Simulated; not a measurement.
Crystal: YN.

```
CELL_PARAMETERS angstrom
0.00000 2.64799 2.64799
2.64799 0.00000 2.64799
2.64799 2.64799 0.00000
ATOMIC_POSITIONS crystal
Y 0.00000 0.00000 0.00000
N 0.25000 0.25000 0.25000
```

The cell comes from a database or a generator and needn't be the stable form of this composition.

Program: an electronic-structure code. Alike in all runs: task band structure; potentials or basis built-in PAW; cell as given; smearing fermi-dirac 0.05 eV. Hardware: 2 threads of Arm Neoverse V2 (shared host).

Order these runs on this cell by their wall time, lowest first.
A. level r2SCAN; spin SOC, no magnetisation; k mesh 7 × 7 × 7; cutoff (eV) 500
B. level r2SCAN; spin off; k mesh 9 × 9 × 9; cutoff (eV) 500
C. level BLYP; spin off; k mesh 9 × 9 × 9; cutoff (eV) 420

C (2.5 s), B (6.9 s), A (24 s).

Runs at the PBE level aren't shown here.
